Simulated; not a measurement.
Input and command of a calculation (plane waves; scalar-relativistic PAW potentials unless the input names others):

```yaml
crystal:
  lattice:
    - [5.67308726, 0.0, 0.0]
    - [0.0, 5.67308726, 0.0]
    - [0.0, 0.0, 5.67308726]
  atoms:
    - { symbol: Fe, position: [0.7498890219, 0.7498890219, 0.7498890219], spin: 3.08 }
    - { symbol: Fe, position: [0.2501109781, 0.7498890219, 0.7498890219], spin: 3.08 }
    - { symbol: Fe, position: [0.2501109781, 0.2501109781, 0.2501109781], spin: 3.08 }
    - { symbol: Fe, position: [0.7498890219, 0.2501109781, 0.7498890219], spin: 3.08 }
    - { symbol: Fe, position: [0.7498890219, 0.7498890219, 0.2501109781], spin: 3.08 }
    - { symbol: Fe, position: [0.7498890219, 0.2501109781, 0.2501109781], spin: 3.08 }
    - { symbol: Fe, position: [0.2501109781, 0.2501109781, 0.7498890219], spin: 3.08 }
    - { symbol: Fe, position: [0.2501109781, 0.7498890219, 0.2501109781], spin: 3.08 }
    - { symbol: Fe, position: [0.0, 0.0, 0.0], spin: 2.71 }
    - { symbol: Co, position: [0.0, 0.5, 0.5], spin: 2.01 }
    - { symbol: Co, position: [0.5, 0.0, 0.0], spin: 2.02 }
    - { symbol: Co, position: [0.5, 0.5, 0.0], spin: 2.01 }
    - { symbol: Co, position: [0.5, 0.0, 0.5], spin: 2.01 }
    - { symbol: Co, position: [0.0, 0.0, 0.5], spin: 2.02 }
    - { symbol: Co, position: [0.5, 0.5, 0.5], spin: 2.02 }
    - { symbol: Co, position: [0.0, 0.5, 0.0], spin: 2.02 }
basis:
  ecutwfc: 420
  precision: f64
kpoints:
  mp_grid: { grid: [6, 6, 6] }
hamiltonian:
  xc: pbe
  hubbard: { sites: [{ species: Fe, l: d, u_eff: 2.0 }], double_counting: fll }
scf:
  occupations: { method: gaussian, width: 0.1 }
  eigensolver: { kind: davidson }
output:
  forces: true
  eigenvalues: true
  stress: true
magnetization:
  spin_polarized: true
accuracy: medium
```

```bash
dft run input.yaml --threads 4 --pin off --max-ram 10240MiB --backend cpu --events-out ev --progress --plain --runs-dir out
```

Abridged log:
```
Fe: projections on atomic orbitals take those of the free atom [Ne] 3s2 3p6 3d6 4s2, of charge +0.00 (hamiltonian.pseudopotentials.projection_atoms); the dataset's partial waves leave at most 1.1e-6 of an orbital's norm unspanned inside its sphere
Co: projections on atomic orbitals take those of the free atom [Ne] 3s2 3p6 3d7 4s2, of charge +0.00 (hamiltonian.pseudopotentials.projection_atoms); the dataset's partial waves leave at most 1.4e-6 of an orbital's norm unspanned inside its sphere
Pseudopotentials: kind: paw
Pseudopotential: Fe, paw, valence charge 16, recommended cutoff 420 eV (normal)
Pseudopotential: Co, paw, valence charge 17, recommended cutoff 420 eV (normal)
Functional definition: PBE
davidson cushion auto → off (block headroom 30 ≥ Hubbard manifold empty extent 18; pin scf.eigensolver.cushion to override)
Crystal: 16 atoms, lattice volume = 182.582 Å³
Basis set: ecut = 420 eV, 3575 PW (Γ), exchange–correlation on 80×80×80 points (8 copies of the dense FFT grid, shifted against one another)
Bands: 183, of which v1, the nominal top of the filled ones, is band 132 counted from 1 (131 counted from 0)
Symmetry: 48 space group operations
Space group: Pm-3m (ITA 221), of the structure as read, at distance tolerance 5.7e-5 Å
Magnetic group: BNS 221.92 (UNI 1594), of the structure as read, at distance tolerance 5.7e-5 Å
k-points: 20 of 216
Initial density: superposition of atomic densities (chi_scale 0.1, normalization cell)
Starting moments: Σ|m| = 41.46 μB on 16 of 16 sites
Initial wavefunctions: pseudopotential atomic-orbital guess
Functional: x = pbe(κ = 0.804, μ = 0.21951497), c = pbe(β = 0.06672455)
SCF iter   1: F=—  HF=-76194.284288 eV  |F-HF|=—  |Δ(HF+E_count)|=         —  Δρ=1.00e-1 (↑2.07e-2 ↓1.00e-1) dr2=2.09e1  dr2_m=3.77e0  M=38.404 μB ∫|m|=38.888 μB  β_m=0.30  ethr=7.97e-3  ⟨swp⟩=2.7  Hψ=35569  notcnv=0
spin=Collinear: Kerker preconditioning applied to the charge; magnetization (m = ρ↑ − ρ↓) channel mixes plain (no charge-response kernel on spin).
SCF iter   2: F=—  HF=-76195.872495 eV  |F-HF|=—  |Δ(HF+E_count)|=    1.59e0  Δρ=9.38e-2 (↑3.51e-2 ↓9.38e-2) dr2=1.98e1  dr2_m=1.98e0  M=37.889 μB ∫|m|=38.755 μB  β_m=0.30  ethr=7.93e-3  ⟨swp⟩=2.4  Hψ=14679  notcnv=0
SCF iter   3: F=—  HF=-76195.808824 eV  |F-HF|=—  |Δ(HF+E_count)|=   6.37e-2  Δρ=3.90e-2 (↑1.13e-2 ↓3.90e-2) dr2=1.53e0  dr2_m=9.72e-1  M=38.201 μB ∫|m|=39.352 μB  β_m=0.30  ethr=5.87e-4  ⟨swp⟩=3.0  Hψ=28229  notcnv=0  defer=10
SCF iter   4: F=—  HF=-76196.107849 eV  |F-HF|=—  |Δ(HF+E_count)|=   2.99e-1  Δρ=2.16e-2 (↑1.50e-2 ↓2.16e-2) dr2=3.61e-1  dr2_m=4.94e-1  M=38.091 μB ∫|m|=39.525 μB  β_m=0.30  ethr=5.80e-4  ⟨swp⟩=3.5  Hψ=14752  notcnv=0  defer=8
SCF iter   5: F=—  HF=-76196.419551 eV  |F-HF|=—  |Δ(HF+E_count)|=   3.12e-1  Δρ=1.44e-2 (↑1.26e-2 ↓1.44e-2) dr2=5.35e-2  dr2_m=2.78e-1  M=38.016 μB ∫|m|=39.682 μB  β_m=0.30  ethr=1.37e-4  ⟨swp⟩=3.5  Hψ=14680  notcnv=0  defer=42
SCF iter   6: F=—  HF=-76196.648377 eV  |F-HF|=—  |Δ(HF+E_count)|=   2.29e-1  Δρ=1.28e-2 (↑1.09e-2 ↓1.28e-2) dr2=1.99e-1  dr2_m=1.82e-1  M=37.922 μB ∫|m|=39.788 μB  β_m=1.00  ethr=2.04e-5  ⟨swp⟩=3.7  Hψ=18086  notcnv=0  defer=25
SCF iter   7: F=—  HF=-76196.799849 eV  |F-HF|=—  |Δ(HF+E_count)|=   1.51e-1  Δρ=6.87e-3 (↑5.20e-3 ↓6.87e-3) dr2=1.69e-1  dr2_m=2.02e-2  M=37.814 μB ∫|m|=40.131 μB  β_m=0.30  ethr=2.04e-5  ⟨swp⟩=4.2  Hψ=17646  notcnv=0  defer=27
SCF iter   8: F=—  HF=-76196.854655 eV  |F-HF|=—  |Δ(HF+E_count)|=   5.48e-2  Δρ=3.48e-3 (↑3.48e-3 ↓2.61e-3) dr2=8.07e-3  dr2_m=1.40e-2  M=37.852 μB ∫|m|=40.198 μB  β_m=0.30  ethr=2.04e-5  ⟨swp⟩=2.9  Hψ=12822  notcnv=0  defer=14
   ...
SCF iter  17: F=—  HF=-76196.934780 eV  |F-HF|=—  |Δ(HF+E_count)|=   3.29e-6  Δρ=3.16e-4 (↑1.28e-4 ↓3.16e-4) dr2=2.79e-4  dr2_m=1.80e-5  M=37.883 μB ∫|m|=40.401 μB  β_m=0.41  ethr=1.76e-7  ⟨swp⟩=3.0  Hψ=13090  notcnv=0
SCF iter  18: F=—  HF=-76196.934770 eV  |F-HF|=—  |Δ(HF+E_count)|=   9.68e-6  Δρ=1.19e-4 (↑5.36e-5 ↓1.19e-4) dr2=3.18e-5  dr2_m=3.09e-6  M=37.884 μB ∫|m|=40.401 μB  β_m=0.63  ethr=1.06e-7  ⟨swp⟩=2.0  Hψ=12647  notcnv=0
SCF iter  19: F=—  HF=-76196.934780 eV  |F-HF|=—  |Δ(HF+E_count)|=   9.42e-6  Δρ=1.10e-4 (↑4.20e-5 ↓1.10e-4) dr2=3.32e-5  dr2_m=2.90e-6  M=37.884 μB ∫|m|=40.401 μB  β_m=0.65  ethr=1.21e-8  ⟨swp⟩=3.1  Hψ=13067  notcnv=0
SCF iter  20: F=—  HF=-76196.934780 eV  |F-HF|=—  |Δ(HF+E_count)|=   1.04e-7  Δρ=6.53e-5 (↑2.79e-5 ↓6.53e-5) dr2=1.21e-5  dr2_m=7.38e-7  M=37.883 μB ∫|m|=40.400 μB  β_m=0.51  ethr=1.21e-8  ⟨swp⟩=2.0  Hψ=12643  notcnv=0
SCF iter  21: F=—  HF=-76196.934780 eV  |F-HF|=—  |Δ(HF+E_count)|=   2.20e-7  Δρ=7.65e-5 (↑2.04e-5 ↓7.65e-5) dr2=1.28e-5  dr2_m=1.61e-6  M=37.883 μB ∫|m|=40.400 μB  β_m=0.42  ethr=4.59e-9  ⟨swp⟩=2.9  Hψ=12949  notcnv=0
SCF iter  22: F=—  HF=-76196.934779 eV  |F-HF|=—  |Δ(HF+E_count)|=   1.03e-7  Δρ=4.03e-5 (↑1.40e-5 ↓4.03e-5) dr2=3.70e-6  dr2_m=4.26e-7  M=37.883 μB ∫|m|=40.400 μB  β_m=0.71  ethr=4.59e-9  ⟨swp⟩=2.0  Hψ=12643  notcnv=0
SCF iter  23: F=—  HF=-76196.934780 eV  |F-HF|=—  |Δ(HF+E_count)|=   2.74e-8  Δρ=1.21e-5 (↑5.25e-6 ↓1.21e-5) dr2=4.80e-7  dr2_m=3.46e-8  M=37.883 μB ∫|m|=40.400 μB  β_m=0.62  ethr=1.40e-9  ⟨swp⟩=2.1  Hψ=12654  notcnv=0
SCF iter  24: F=-76196.934779 eV  HF=-76196.934779 eV  |F-HF|=2.96e-8  |Δ(HF+E_count)|=   2.10e-8  Δρ=4.98e-6 (↑2.03e-6 ↓4.98e-6) dr2=4.41e-8  dr2_m=1.08e-8  M=37.883 μB ∫|m|=40.400 μB  ethr=1.83e-10  ⟨swp⟩=3.1  Hψ=13128  notcnv=0
SCF 1 converged in 24 iterations: F = -76196.934779 eV  dr2 = 4.41e-8
  Residual-converged pass: ⟨swp⟩=3.0  Hψ=14120  notcnv=0  max |occ|·‖R‖ = 6.6e-6 eV (tolerance 6.7e-6 eV) dr2=4.51e-8  dr2_m=1.09e-8  dr2_onsite=2.21e-8  max |Δocc| = 2.8e-9
SCF converged after 24 iterations
Magnetization: 37.8827 μB (150.4413 up, 112.5587 down)
Absolute magnetization: 40.4074 μB (∫|ρ↑−ρ↓|, with the PAW one-centre terms)
Spin contamination: 0.9069 ħ² per cell (⟨S²⟩ above its minimum at these occupations)
Per-site moments (μB) at R_I (Å): [(3.00123136, 1.01286419), (3.00123136, 1.01286419), (3.00123136, 1.01286419), (3.00123136, 1.01286419), (3.00123136, 1.01286419), (3.00123136, 1.01286419), (3.00123136, 1.01286419), (3.00123136, 1.01286419), (2.62973717, 1.01376384), (1.74475965, 1.01316417), (1.74611672, 1.01346405), (1.74475965, 1.01316417), (1.74475965, 1.01316417), (1.74611672, 1.01346405), (1.75767403, 1.01286419), (1.74611672, 1.01346405)]
Free energy (F): -76196.934779 eV
Harris-Foulkes:  -76196.934779 eV  (|F-HF|=2.96e-8)
Internal energy: -76196.906737 eV  (E = F + TS)
E sigma→0 (E₀):  -76196.920758 eV
Entropy (-TS):   -0.028042 eV (-1.753 meV/atom)
Fermi energy:    18.633110 eV
--- Forces (eV/Å), atoms counted from 1 ---
  atom   1  Fe    -0.02583376    -0.02583376    -0.02583376
  atom   2  Fe     0.02583376    -0.02583376    -0.02583376
  atom   3  Fe     0.02583376     0.02583376     0.02583376
  atom   4  Fe    -0.02583376     0.02583376    -0.02583376
  atom   5  Fe    -0.02583376    -0.02583376     0.02583376
  atom   6  Fe    -0.02583376     0.02583376     0.02583376
  atom   7  Fe     0.02583376     0.02583376    -0.02583376
  atom   8  Fe     0.02583376    -0.02583376     0.02583376
  atom   9  Fe     0.00000000     0.00000000     0.00000000
  atom  10  Co     0.00000000     0.00000000     0.00000000
  atom  11  Co     0.00000000     0.00000000     0.00000000
  atom  12  Co     0.00000000     0.00000000     0.00000000
  atom  13  Co     0.00000000     0.00000000     0.00000000
  atom  14  Co     0.00000000     0.00000000     0.00000000
  atom  15  Co     0.00000000     0.00000000     0.00000000
  atom  16  Co     0.00000000     0.00000000     0.00000000
--- Stress (GPa, compression-positive) ---
        5.991159       0.000000       0.000000
        0.000000       5.991159       0.000000
        0.000000       0.000000       5.991159
  P = ⅓ Tr σ = 5.9912 GPa (59.912 kbar)
Occupation matrices written to <dir>
```

Apart from outputs, empty bands and the relaxation, which only the reference makes, the input differs from a reference run on usual settings in accuracy: not typed → "medium"; hamiltonian.hubbard: not typed → {"sites": [{"species": "Fe", "l": "d", "u_eff": 2.0}], "double_counting": "fll"}; scf.eigensolver.kind: not typed → "davidson"; basis.precision: not typed → "f64". The reference, at the same geometry, ended its own course with pressure 2.33 GPa, largest force 0.000 eV/Å, no gap on the mesh. This run converged in 24 SCF iterations with an energy at zero smearing 723 meV/atom above the reference's (the Hamiltonian itself differs), pressure 5.99 GPa, largest force 0.045 eV/Å, no gap on the mesh.

It took 2.9 min on 4 threads of Intel(R) Xeon(R) Processor @ 2.50GHz (Skylake/Cascade Lake), on a shared host, peak memory 1.9 GiB.